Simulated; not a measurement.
## Property card for TiCd

Computed with DFT PBE, scalar-relativistic, plane waves, PAW.

Plane waves to 420 eV, a k mesh through Γ of 14×14×6 on the computed 4-atom cell and Gaussian smearing (0.10 eV); no spin polarisation.

The structure is relaxed at this level of theory with its symmetry kept. Whether it is the stable form of this composition wasn't checked.

Symmetry: P4/nmm, No. 129, tetragonal system. The conventional cell has a = 2.907 Å, b = 2.907 Å, c = 9.089 Å, α = 90.00°, β = 90.00°, γ = 90.00°. Ti (site symmetry 4mm) is surrounded by 8 Ti at 2.84 to 2.91 Å and 4 Cd at 3.11 Å. Around Cd (site symmetry 4mm) lie 8 Cd at 2.91 to 3.21 Å and 4 Ti at 3.11 Å.

| Quantity | Value |
| --- | --- |
| Volume per atom | 19.20 Å³ |
| Formation energy from the elements' standard states (uncorrected) | -0.063 eV/atom |
| Kohn–Sham band gap | none (metal) |
| Density of states at the Fermi level | 2.27 states/eV per cell |
| Löwdin character within 0.5 eV of the Fermi level | Ti 3d 76 %, unprojected 16 % |
| Bulk modulus | 79 GPa |
| Its pressure derivative | 5.2 |

Time and hardware: 11 of the runs behind this (inputs of 2 to 4 atoms) took 5.6 s to 2 min of wall time each (median 82 s), on 1 to 4 threads of Arm Neoverse V2 (where recorded). Some hosts were shared, so the times are rough. The program was a development build.
